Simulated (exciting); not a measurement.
Input of an exciting sodium run:

File run_exciting.py:

```python
import subprocess
import xml.etree.ElementTree as ET
from ase.io import read
from ase.units import Bohr

atoms = read("POSCAR")
rmt = {'Pt': 2.3, 'Zn': 2.0}  # bohr
tasks = """
<groundstate do="fromscratch" ngridk="6 6 5" rgkmax="8" gmaxvr="14" lmaxapw="10" lmaxmat="10" lmaxvr="8" xctype="GGA_PBE" stype="Methfessel-Paxton 1" swidth="0.00183747" nempty="24" ValenceRelativity="iora*" epsengy="1e-05" epspot="1e-05" maxscl="60" outputlevel="normal" vkloff="0.5 0.5 0.5" findlinentype="Wigner_Seitz">
  <spin spinorb="true"/>
</groundstate>
<properties>
  <bandstructure>
    <plot1d>
      <path steps="120">
        <point coord="0 0 0" label="G"/>
        <point coord="0 0.5 0" label="X"/>
        <point coord="0.5 0.5 0" label="M"/>
        <point coord="0 0 0" label="G"/>
        <point coord="0 0 0.5" label="Z"/>
        <point coord="0 0.5 0.5" label="R"/>
        <point coord="0.5 0.5 0.5" label="A"/>
        <point coord="0 0 0.5" label="Z" breakafter="true"/>
        <point coord="0 0.5 0" label="X"/>
        <point coord="0 0.5 0.5" label="R" breakafter="true"/>
        <point coord="0.5 0.5 0" label="M"/>
        <point coord="0.5 0.5 0.5" label="A"/>
      </path>
    </plot1d>
  </bandstructure>
  <dos nwdos="300" winddos="-0.6 0.5" inttype="tetra" ngrdos="100" nsmdos="2"/>
  <TSvdW/>
</properties>
"""

root = ET.Element("input")
ET.SubElement(root, "title").text = "ZnPt"
structure = ET.SubElement(root, "structure", speciespath="./", tshift="false")
crystal = ET.SubElement(structure, "crystal", scale="1.0")
for vector in atoms.cell / Bohr:
    ET.SubElement(crystal, "basevect").text = " ".join(f"{x:.12f}" for x in vector)
symbols = atoms.get_chemical_symbols()
for element in dict.fromkeys(symbols):
    species = ET.SubElement(structure, "species", speciesfile=element + ".xml", rmt=str(rmt[element]))
    for symbol, position in zip(symbols, atoms.get_scaled_positions(wrap=False)):
        if symbol == element:
            ET.SubElement(species, "atom", coord=" ".join(f"{x:.12f}" for x in position))
root.extend(ET.fromstring("<tasks>" + tasks + "</tasks>"))
ET.indent(root)
ET.ElementTree(root).write("input.xml")
subprocess.run(["exciting_smp"], check=True)
```

File POSCAR:

```
ZnPt
1.0
    2.8640000000      0.0000000000      0.0000000000
    0.0000000000      2.8640000000      0.0000000000
    0.0000000000      0.0000000000      3.5100000000
Pt Zn
1 1
Direct
    0.0000000000      0.0000000000      0.0000000000
    0.5000000000      0.5000000000      0.5000000000
```

Potentials or basis: all-electron LAPW+lo, shipped species files, valence relativity iora*.

Command:

```sh
$ OMP_NUM_THREADS=1 python run_exciting.py
```

Q: What does it give for the band gap on the k mesh?

A: None (metal or under the smearing width).

Q: What does it give for the dispersion energy per atom?

A: -0.483 eV.

Levels at the corners of the path, in eV from the Fermi level:
```
point  band 46  band 47  band 48  band 49  band 50  band 51
    Γ    -1.22    -0.39    -0.39     2.70     2.70     8.37
    X    -2.39    -1.25    -1.25     1.48     1.48     9.28
    M    -0.37     0.17     0.17     0.48     0.48     5.36
    Γ    -1.22    -0.39    -0.39     2.70     2.70     8.37
    Z    -1.98    -1.36    -1.36    -0.61    -0.61    12.78
    R    -1.54    -0.86    -0.86    -0.71    -0.71     3.35
    A     0.47     2.99     2.99     4.58     4.58     6.12
    Z    -1.98    -1.36    -1.36    -0.61    -0.61    12.78
    X    -2.39    -1.25    -1.25     1.48     1.48     9.28
    R    -1.54    -0.86    -0.86    -0.71    -0.71     3.35
    M    -0.37     0.17     0.17     0.48     0.48     5.36
    A     0.47     2.99     2.99     4.58     4.58     6.12
```

Caveat: the k mesh is coarse (spacing up to 0.37 Å⁻¹), so the values aren't converged; total energies with spin-orbit coupling aren't reliable in this program, so none is listed and the log's shouldn't be used; the dispersion energy is computed afterwards and isn't part of the total energy; the tetrahedron DOS on this energy grid can lose part of the weight of narrow d or f bands.

Timing: the exciting run behind this (2 atoms in its input) took 6.6 min on one thread of Arm Neoverse N1. The host was shared with other jobs.
